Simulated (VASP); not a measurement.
# HgS (F-43m) in VASP: further runs

Aim: see how the results for HgS move with the level of theory and the settings. Levels: r2SCAN, SCAN, rSCAN. Tasks: band structure.

Everything below comes from runs of VASP 6.6.1. Logs are shortened: lines on timing, memory, paths and dates and some standing lists are left out, and cuts for length are marked.

## Step 1: The structure

Symmetry: F-43m, No. 216, cubic system. Conventional cell: a = 5.852 Å, b = 5.852 Å, c = 5.852 Å, α = 90.00°, β = 90.00°, γ = 90.00°. Around Hg (site symmetry -43m) lie 4 S at 2.53 Å. Around S (site symmetry -43m) lie 4 Hg at 2.53 Å.

Measurements of this composition are mostly on another form, of space group No. 152.

## Step 2: Band structure, r2SCAN, spin-orbit coupling, no magnetisation

INCAR

```
  PREC = Accurate
  ENCUT = 520
  EDIFF = 1E-6
  ISMEAR = -1
  SIGMA = 0.05
  LREAL = False
  LASPH = True
  NELM = 80
  ALGO = Normal
  ISIF = 2
  LWAVE = False
  LCHARG = False
  LNONCOLLINEAR = True
  MAGMOM = 0 0 0 0 0 0
  LORBIT = 11
  LSORBIT = True
  GGA_COMPAT = False
  METAGGA = R2SCAN
  LMIXTAU = True
  NBANDS = 30
```

KPOINTS

```
Automatic mesh
0
Gamma
  6 6 6
```

POSCAR

```
HgS
1.0
    0.0000000000      2.9258500000      2.9258500000
    2.9258500000      0.0000000000      2.9258500000
    2.9258500000      2.9258500000      0.0000000000
Hg S
1 1
Direct
    0.0000000000      0.0000000000      0.0000000000
    0.7500000000      0.7500000000      0.7500000000
```

KPOINTS_OPT

```
path GXWKGLUWLK,UX
20
line-mode
reciprocal
 0.0000000000  0.0000000000  0.0000000000  G
 0.5000000000  0.0000000000  0.5000000000  X

 0.5000000000  0.0000000000  0.5000000000  X
 0.5000000000  0.2500000000  0.7500000000  W

 0.5000000000  0.2500000000  0.7500000000  W
 0.3750000000  0.3750000000  0.7500000000  K

 0.3750000000  0.3750000000  0.7500000000  K
 0.0000000000  0.0000000000  0.0000000000  G

 0.0000000000  0.0000000000  0.0000000000  G
 0.5000000000  0.5000000000  0.5000000000  L

 0.5000000000  0.5000000000  0.5000000000  L
 0.6250000000  0.2500000000  0.6250000000  U

 0.6250000000  0.2500000000  0.6250000000  U
 0.5000000000  0.2500000000  0.7500000000  W

 0.5000000000  0.2500000000  0.7500000000  W
 0.5000000000  0.5000000000  0.5000000000  L

 0.5000000000  0.5000000000  0.5000000000  L
 0.3750000000  0.3750000000  0.7500000000  K

 0.6250000000  0.2500000000  0.6250000000  U
 0.5000000000  0.0000000000  0.5000000000  X
```

Potentials or basis: VASP PAW PBE potentials, release 64 (Hg, S).

On the command line:

```
$ cat potpaw_PBE.64/Hg/POTCAR potpaw_PBE.64/S/POTCAR > POTCAR
$ mpirun -np 1 vasp_ncl > vasp.out
```

OUTCAR:

```text
PREC = Accurate
   ENCUT = 520
   EDIFF = 1E-6
   ISMEAR = -1
   LREAL = False
   LASPH = True
   NELM = 80
   ISIF = 2
   LNONCOLLINEAR = True
   LORBIT = 11
   LSORBIT = True
   METAGGA = R2SCAN

 ion  position               nearest neighbor table
   1  0.000  0.000  0.000-   2 2.53   2 2.53   2 2.53   2 2.53
   2  0.750  0.750  0.750-   1 2.53   1 2.53   1 2.53   1 2.53

  LATTYP: Found a face centered cubic cell.
 ALAT       =     5.8517000000

  Lattice vectors:

 A1 = (   0.0000000000,   2.9258500000,   2.9258500000)
 A2 = (   2.9258500000,   0.0000000000,   2.9258500000)
 A3 = (   2.9258500000,   2.9258500000,   0.0000000000)

Analysis of symmetry for initial positions (statically):
=====================================================================
 Subroutine PRICEL returns:
 Original cell was already a primitive cell.

 Routine SETGRP: Setting up the symmetry group for a
 face centered cubic supercell.

 Subroutine GETGRP returns: Found 24 space group operations
 (whereof 24 operations were pure point group operations)
 out of a pool of 48 trial point group operations.

The static configuration has the point symmetry T_d .

Analysis of symmetry for dynamics (positions and initial velocities):
=====================================================================
 Subroutine PRICEL returns:
 Original cell was already a primitive cell.

 Routine SETGRP: Setting up the symmetry group for a
 face centered cubic supercell.

 Subroutine GETGRP returns: Found 24 space group operations
 (whereof 24 operations were pure point group operations)
 out of a pool of 48 trial point group operations.

The dynamic configuration has the point symmetry T_d .

Analysis of structural, dynamic, and magnetic symmetry:
=====================================================================
 Subroutine PRICEL returns:
 Original cell was already a primitive cell.

 Routine SETGRP: Setting up the symmetry group for a
 face centered cubic supercell.

 Subroutine GETGRP returns: Found 24 space group operations
 (whereof 24 operations were pure point group operations)
 out of a pool of 48 trial point group operations.

The overall configuration has the point symmetry T_d .

 Subroutine INISYM returns: Found 24 space group operations
 (whereof 24 operations are pure point group operations),
 and found     1 'primitive' translations

----------------------------------------------------------------------------------------

                                     Primitive cell

  volume of cell :      50.0941

  direct lattice vectors                    reciprocal lattice vectors
     0.000000000  2.925850000  2.925850000    -0.170890510  0.170890510  0.170890510
     2.925850000  0.000000000  2.925850000     0.170890510 -0.170890510  0.170890510
     2.925850000  2.925850000  0.000000000     0.170890510  0.170890510 -0.170890510

  length of vectors
     4.137776751  4.137776751  4.137776751     0.295991047  0.295991047  0.295991047

  position of ions in fractional coordinates (direct lattice)
     0.000000000  0.000000000  0.000000000
     0.750000000  0.750000000  0.750000000

  ion indices of the primitive-cell ions
   primitive index   ion index
                 1           1
                 2           2

----------------------------------------------------------------------------------------

 KPOINTS: Automatic mesh

Automatic generation of k-mesh.
 Grid dimensions read from file:
 generate k-points for:    6    6    6

 Generating k-lattice:

  Cartesian coordinates                     Fractional coordinates (reciprocal lattice)
    -0.028481752  0.028481752  0.028481752     0.166666667  0.000000000  0.000000000
[... 73 lines left out ...]
   IALGO  =     38    algorithm
   IMIX   =      4    mixing-type and parameters
     AMIX     =   0.40;   BMIX     =  1.00
     AMIX_MAG =   1.60;   BMIX_MAG =  1.00
  volume/ion in A,a.u.               =      25.05       169.03
  Fermi-wavevector in a.u.,A,eV,Ry     =   1.163868  2.199391 18.430288  1.354588
  Thomas-Fermi vector in A             =   2.300412
   LORBIT       =     11    0 simple, 1 ext, 2 COOP (PROOUT), +10 PAW based schemes
   METAGGA = R2SCAN    functional components
   LHFCALC =     F    Hartree Fock is set to
   AEXX    =    0.0000 exact exchange contribution
   IVDW    =     0    specifies the selected vdW correction
   LEPSILON=     F    determine dielectric tensor
   LRPA    =     F    only Hartree local field effects (RPA)
  energy-cutoff  :      520.00
  volume of cell :       50.09
 maximum number of plane-waves:      2726
   NGX = 15   NGY = 15   NGZ = 15

 number of electron      18.0000000 magnetization       0.0000000      0.0000000      0.0000000

 number of electron      17.9999999 magnetization      -0.0000000     -0.0000000     -0.0000000

 number of electron      17.9999999 magnetization       0.0000000     -0.0000000      0.0000000

[... 16 lines left out ...]
 Fermi energy:         1.9502771951

 k-point     1 :       0.0000    0.0000    0.0000
  band No.  band energies     occupation
      1     -11.9792      1.00000
      2     -11.9792      1.00000
      3      -6.1899      1.00000
      4      -6.1899      1.00000
      5      -6.1899      1.00000
      6      -6.1899      1.00000
[... 715 lines left out ...]
     29      15.1353      0.00000
     30      15.2488      0.00000

------------------------ aborting loop because EDIFF is reached ----------------------------------------

  FORCE on cell =-STRESS in cart. coord.  units (eV):
  Direction    XX          YY          ZZ          XY          YZ          ZX
  --------------------------------------------------------------------------------------
  -------------------------------------------------------------------------------------
  Total        0.7459382      0.7459382      0.7459382      0.0000000      0.0000000     -0.0000000
  in kB       23.8576273     23.8576273     23.8576273      0.0000000      0.0000000     -0.0000000
  external PRESSURE =      23.8576273 kB  Pullay stress =       0.0000000 kB

 VOLUME and BASIS-vectors are now :
 -----------------------------------------------------------------------------
  energy-cutoff  :      520.00
  volume of cell :       50.09
      direct lattice vectors                 reciprocal lattice vectors
     0.000000000  2.925850000  2.925850000    -0.170890510  0.170890510  0.170890510
     2.925850000  0.000000000  2.925850000     0.170890510 -0.170890510  0.170890510
     2.925850000  2.925850000  0.000000000     0.170890510  0.170890510 -0.170890510

 POSITION                                       TOTAL-FORCE (eV/Angst)
 -----------------------------------------------------------------------------------
      0.00000      0.00000      0.00000        -0.000000     -0.000000     -0.000000
      4.38877      4.38877      4.38877         0.000000      0.000000      0.000000
 -----------------------------------------------------------------------------------
    total drift:                                0.000000      0.000000      0.000000

  FREE ENERGIE OF THE ION-ELECTRON SYSTEM (eV)
  ---------------------------------------------------
  free  energy   TOTEN  =       -57.9916975120 eV

  energy  without entropy=      -57.9908599780  energy(sigma->0) =      -57.99127875

 Spin-Orbit-Coupling matrix elements

 Ion:    1  E_soc:     -0.5531012
 l=   1
     0.0000000    -0.0260129    -0.0260129
    -0.0260129     0.0000000    -0.0260129
    -0.0260129    -0.0260129     0.0000000
 l=   2
     0.0000000    -0.0139267     0.0000000    -0.0139267    -0.0522440
    -0.0139267     0.0000000    -0.0391830    -0.0139267    -0.0130610
     0.0000000    -0.0391830     0.0000000    -0.0391830     0.0000000
    -0.0139267    -0.0139267    -0.0391830     0.0000000    -0.0130610
    -0.0522440    -0.0130610     0.0000000    -0.0130610     0.0000000
 l=   3
     0.0000000     0.0000000     0.0000000     0.0000000     0.0000000     0.0000000     0.0000000
     0.0000000     0.0000000     0.0000000     0.0000000     0.0000000     0.0000000     0.0000000
     0.0000000     0.0000000     0.0000000     0.0000000     0.0000000     0.0000000     0.0000000
     0.0000000     0.0000000     0.0000000     0.0000000     0.0000000     0.0000000     0.0000000
     0.0000000     0.0000000     0.0000000     0.0000000     0.0000000     0.0000000     0.0000000
     0.0000000     0.0000000     0.0000000     0.0000000     0.0000000     0.0000000     0.0000000
     0.0000000     0.0000000     0.0000000     0.0000000     0.0000000     0.0000000     0.0000000

 Ion:    2  E_soc:     -0.0022734
 l=   1
     0.0000000    -0.0003789    -0.0003789
    -0.0003789     0.0000000    -0.0003789
    -0.0003789    -0.0003789     0.0000000
 l=   2
     0.0000000     0.0000000     0.0000000     0.0000000     0.0000000
     0.0000000     0.0000000     0.0000000     0.0000000     0.0000000
     0.0000000     0.0000000     0.0000000     0.0000000     0.0000000
     0.0000000     0.0000000     0.0000000     0.0000000     0.0000000
     0.0000000     0.0000000     0.0000000     0.0000000     0.0000000
 l=   3
     0.0000000     0.0000000     0.0000000     0.0000000     0.0000000     0.0000000     0.0000000
     0.0000000     0.0000000     0.0000000     0.0000000     0.0000000     0.0000000     0.0000000
     0.0000000     0.0000000     0.0000000     0.0000000     0.0000000     0.0000000     0.0000000
     0.0000000     0.0000000     0.0000000     0.0000000     0.0000000     0.0000000     0.0000000
     0.0000000     0.0000000     0.0000000     0.0000000     0.0000000     0.0000000     0.0000000
     0.0000000     0.0000000     0.0000000     0.0000000     0.0000000     0.0000000     0.0000000
     0.0000000     0.0000000     0.0000000     0.0000000     0.0000000     0.0000000     0.0000000

 total charge

# of ion       s       p       d       tot
------------------------------------------
    1        0.662   0.436   9.406  10.503
    2        1.329   2.347   0.000   3.676
--------------------------------------------------
tot          1.991   2.783   9.406  14.180

 magnetization (x)

# of ion       s       p       d       tot
------------------------------------------
    1        0.000  -0.000  -0.000  -0.000
    2        0.000  -0.000   0.000  -0.000
--------------------------------------------------
tot          0.000  -0.000  -0.000  -0.000

 magnetization (y)

# of ion       s       p       d       tot
------------------------------------------
    1        0.000   0.000  -0.000  -0.000
    2        0.000   0.000   0.000   0.000
--------------------------------------------------
tot          0.000   0.000  -0.000  -0.000

 magnetization (z)

# of ion       s       p       d       tot
------------------------------------------
    1        0.000  -0.000   0.000   0.000
    2       -0.000  -0.000   0.000  -0.000
--------------------------------------------------
tot         -0.000  -0.000   0.000  -0.000
```

It took 21 min on 1 thread of AMD EPYC 9R45 (Zen 5), shared host; peak memory 0.36 GiB.

What came out:

| Item | Value |
| --- | --- |
| Free energy | -57.9917 eV |
| Pressure | 2.4 GPa |
| Valence electrons inside the program's atomic spheres | Hg 10.50; S 3.68 |

Caveat: the PAW data sets were made with another functional, which shifts forces and pressure a little.

## Step 3: Band structure, SCAN

INCAR

```
SYSTEM = HgS
PREC = Accurate ; ENCUT = 520
EDIFF = 1E-7 ; ISMEAR = -1
SIGMA = 0.05 ; LREAL = .FALSE.
LASPH = .TRUE. ; NELM = 60
ALGO = Normal ; ISIF = 2
LWAVE = .FALSE. ; LCHARG = .FALSE.
METAGGA = SCAN ; LMIXTAU = .TRUE.
```

KPOINTS

```
regular mesh
0
G
  8 8 8
  0 0 0
```

POSCAR is that of step 2.

KPOINTS_OPT, as its differences from that of step 2:

```diff
@@ -1,3 +1,3 @@
 path GXWKGLUWLK,UX
-20
+15
 line-mode
```

Potentials or basis: VASP PAW PBE potentials, release 64 (Hg, S).

On the command line:

```
$ cat potpaw_PBE.64/Hg/POTCAR potpaw_PBE.64/S/POTCAR > POTCAR
$ mpirun -np 1 vasp_std > vasp.out
```

Run time: 3.2 min. Hardware: 1 thread of AMD EPYC 9R45 (Zen 5), shared host; peak memory 0.17 GiB.

The run converged. Its results:

| Quantity | Value |
| --- | --- |
| Free energy | -78.0334 eV |
| Pressure | 1.7 GPa |
| Band gap along the path | none (metal or under the smearing width) |

Levels at the corners of the path, in eV from the Fermi level:
| point | band 6 | band 7 | band 8 | band 9 | band 10 | band 11 | band 12 | band 13 |
| --- | --- | --- | --- | --- | --- | --- | --- | --- |
| Γ | -6.41 | -0.40 | -0.05 | -0.05 | -0.05 | 6.25 | 6.25 | 6.25 |
| X | -5.98 | -5.12 | -2.51 | -2.51 | 3.33 | 3.60 | 8.85 | 10.69 |
| X | -5.98 | -5.12 | -2.51 | -2.51 | 3.33 | 3.60 | 8.85 | 10.69 |
| W | -5.62 | -5.44 | -3.01 | -2.49 | 3.98 | 5.53 | 7.11 | 8.15 |
| W | -5.62 | -5.44 | -3.01 | -2.49 | 3.98 | 5.53 | 7.11 | 8.15 |
| K | -5.78 | -5.38 | -3.06 | -2.04 | 3.46 | 4.93 | 8.44 | 8.95 |
| K | -5.78 | -5.38 | -3.06 | -2.04 | 3.46 | 4.93 | 8.44 | 8.95 |
| Γ | -6.41 | -0.40 | -0.05 | -0.05 | -0.05 | 6.25 | 6.25 | 6.25 |
| Γ | -6.41 | -0.40 | -0.05 | -0.05 | -0.05 | 6.25 | 6.25 | 6.25 |
| L | -6.01 | -5.82 | -1.09 | -1.09 | 1.69 | 7.04 | 7.04 | 7.22 |
| L | -6.01 | -5.82 | -1.09 | -1.09 | 1.69 | 7.04 | 7.04 | 7.22 |
| U | -5.78 | -5.38 | -3.06 | -2.04 | 3.46 | 4.93 | 8.44 | 8.95 |
| U | -5.78 | -5.38 | -3.06 | -2.04 | 3.46 | 4.93 | 8.44 | 8.95 |
| W | -5.62 | -5.44 | -3.01 | -2.49 | 3.98 | 5.53 | 7.11 | 8.15 |
| W | -5.62 | -5.44 | -3.01 | -2.49 | 3.98 | 5.53 | 7.11 | 8.15 |
| L | -6.01 | -5.82 | -1.09 | -1.09 | 1.69 | 7.04 | 7.04 | 7.22 |
| L | -6.01 | -5.82 | -1.09 | -1.09 | 1.69 | 7.04 | 7.04 | 7.22 |
| K | -5.78 | -5.38 | -3.06 | -2.04 | 3.46 | 4.93 | 8.44 | 8.95 |
| U | -5.78 | -5.38 | -3.06 | -2.04 | 3.46 | 4.93 | 8.44 | 8.95 |
| X | -5.98 | -5.12 | -2.51 | -2.51 | 3.33 | 3.60 | 8.85 | 10.69 |

Caveat: the PAW data sets were made with another functional, which shifts forces and pressure a little; spin-orbit coupling is left out, which moves the levels of the heavy elements.

## Step 4: Band structure, SCAN, spin-orbit coupling, no magnetisation

INCAR

```
PREC = Accurate
ENCUT = 520
EDIFF = 1E-7
ISMEAR = -1
SIGMA = 0.05
LREAL = F
LASPH = T
NELM = 100
ALGO = Normal
ISIF = 2
LWAVE = F
LCHARG = F
MAGMOM = 0 0 0 0 0 0
LORBIT = 11
LSORBIT = T
GGA_COMPAT = F
METAGGA = SCAN
LMIXTAU = T
NBANDS = 30
```

KPOINTS

```
regular mesh
0
Gamma
  6 6 6
```

POSCAR is that of step 3.

KPOINTS_OPT, as its differences from that of step 3:

```diff
@@ -1,3 +1,3 @@
 path GXWKGLUWLK,UX
-15
+20
 line-mode
```

On the command line:

```
$ cat potpaw_PBE.64/Hg/POTCAR potpaw_PBE.64/S/POTCAR > POTCAR
$ mpirun -np 1 vasp_ncl > vasp.out
```

Wall time 24 min (1 thread of AMD EPYC 9R45 (Zen 5), shared host); peak memory 0.37 GiB.

The run converged. Its results:

```
Free energy                                           : -78.3083 eV
Pressure                                              : 1.2 GPa
Valence electrons inside the program's atomic spheres : Hg 10.53; S 3.67
```

Caveat: the PAW data sets were made with another functional, which shifts forces and pressure a little.

## Step 5: Band structure, rSCAN

INCAR

```
SYSTEM = HgS
ALGO = Normal
EDIFF = 1E-7
ENCUT = 520
ISIF = 2
ISMEAR = -1
LASPH = .TRUE.
LCHARG = .FALSE.
LMIXTAU = .TRUE.
LREAL = .FALSE.
LWAVE = .FALSE.
METAGGA = RSCAN
NBANDS = 16
NELM = 100
PREC = Accurate
SIGMA = 0.05
```

KPOINTS

```
k-points
0
G
  8 8 8
  0 0 0
```

POSCAR is that of step 4.

KPOINTS_OPT, as its differences from that of step 4:

```diff
@@ -1,3 +1,3 @@
 path GXWKGLUWLK,UX
-20
+10
 line-mode
```

On the command line:

```
$ cat potpaw_PBE.64/Hg/POTCAR potpaw_PBE.64/S/POTCAR > POTCAR
$ mpirun -np 1 vasp_std > vasp.out
```

Wall time 2.6 min (1 thread of AMD EPYC 9R45 (Zen 5), shared host); peak memory 0.17 GiB.

It converged, with:

| Property | Result |
| --- | --- |
| Free energy | -102.1350 eV |
| Pressure | 2.8 GPa |
| Band gap along the path | none (metal or under the smearing width) |

Levels at the corners of the path, in eV from the Fermi level:
| point | band 5 | band 6 | band 7 | band 8 | band 9 | band 10 | band 11 | band 12 | band 13 | band 14 |
| --- | --- | --- | --- | --- | --- | --- | --- | --- | --- | --- |
| Γ | -6.48 | -6.48 | -0.21 | -0.06 | -0.06 | -0.06 | 6.42 | 6.42 | 6.42 | 10.25 |
| X | -6.32 | -6.04 | -5.02 | -2.47 | -2.47 | 3.45 | 3.63 | 8.89 | 10.87 | 10.87 |
| X | -6.32 | -6.04 | -5.02 | -2.47 | -2.47 | 3.45 | 3.63 | 8.89 | 10.87 | 10.87 |
| W | -6.55 | -5.69 | -5.31 | -2.96 | -2.47 | 4.14 | 5.54 | 7.22 | 8.15 | 11.27 |
| W | -6.55 | -5.69 | -5.31 | -2.96 | -2.47 | 4.14 | 5.54 | 7.22 | 8.15 | 11.27 |
| K | -6.41 | -5.82 | -5.27 | -3.03 | -2.00 | 3.60 | 4.98 | 8.45 | 9.06 | 9.70 |
| K | -6.41 | -5.82 | -5.27 | -3.03 | -2.00 | 3.60 | 4.98 | 8.45 | 9.06 | 9.70 |
| Γ | -6.48 | -6.48 | -0.21 | -0.06 | -0.06 | -0.06 | 6.42 | 6.42 | 6.42 | 10.25 |
| Γ | -6.48 | -6.48 | -0.21 | -0.06 | -0.06 | -0.06 | 6.42 | 6.42 | 6.42 | 10.25 |
| L | -6.41 | -6.07 | -5.70 | -1.06 | -1.06 | 1.85 | 7.14 | 7.14 | 7.26 | 10.51 |
| L | -6.41 | -6.07 | -5.70 | -1.06 | -1.06 | 1.85 | 7.14 | 7.14 | 7.26 | 10.51 |
| U | -6.41 | -5.82 | -5.27 | -3.03 | -2.00 | 3.60 | 4.98 | 8.45 | 9.06 | 9.70 |
| U | -6.41 | -5.82 | -5.27 | -3.03 | -2.00 | 3.60 | 4.98 | 8.45 | 9.06 | 9.70 |
| W | -6.55 | -5.69 | -5.31 | -2.96 | -2.47 | 4.14 | 5.54 | 7.22 | 8.15 | 11.27 |
| W | -6.55 | -5.69 | -5.31 | -2.96 | -2.47 | 4.14 | 5.54 | 7.22 | 8.15 | 11.27 |
| L | -6.41 | -6.07 | -5.70 | -1.06 | -1.06 | 1.85 | 7.14 | 7.14 | 7.26 | 10.51 |
| L | -6.41 | -6.07 | -5.70 | -1.06 | -1.06 | 1.85 | 7.14 | 7.14 | 7.26 | 10.51 |
| K | -6.41 | -5.82 | -5.27 | -3.03 | -2.00 | 3.60 | 4.98 | 8.45 | 9.06 | 9.70 |
| U | -6.41 | -5.82 | -5.27 | -3.03 | -2.00 | 3.60 | 4.98 | 8.45 | 9.06 | 9.70 |
| X | -6.32 | -6.04 | -5.02 | -2.47 | -2.47 | 3.45 | 3.63 | 8.89 | 10.87 | 10.87 |

Caveat: the PAW data sets were made with another functional, which shifts forces and pressure a little; spin-orbit coupling is left out, which moves the levels of the heavy elements.

## Step 6: Summary

```csv
level,spin,k mesh,pressure (GPa)
r2SCAN,"SOC, no magnetisation",6 × 6 × 6,2.4
SCAN,off,8 × 8 × 8,1.7
SCAN,"SOC, no magnetisation",6 × 6 × 6,1.2
rSCAN,off,8 × 8 × 8,2.8
```

Alike in all rows: task band structure; potentials or basis VASP PAW PBE potentials, release 64 (Hg, S); cell as given; cutoff (eV) 520; smearing fermi-dirac 0.05 eV.

The pressure there spans 1.2 GPa (SCAN) to 2.8 GPa (rSCAN); a positive pressure means that this level wants a larger cell, a negative one a smaller.

Caveats: the PAW data sets were made with another functional, which shifts forces and pressure a little; spin-orbit coupling is left out, which moves the levels of the heavy elements (some runs).

Total energies depend on the potentials used, so only differences within one code and one set of settings carry meaning.
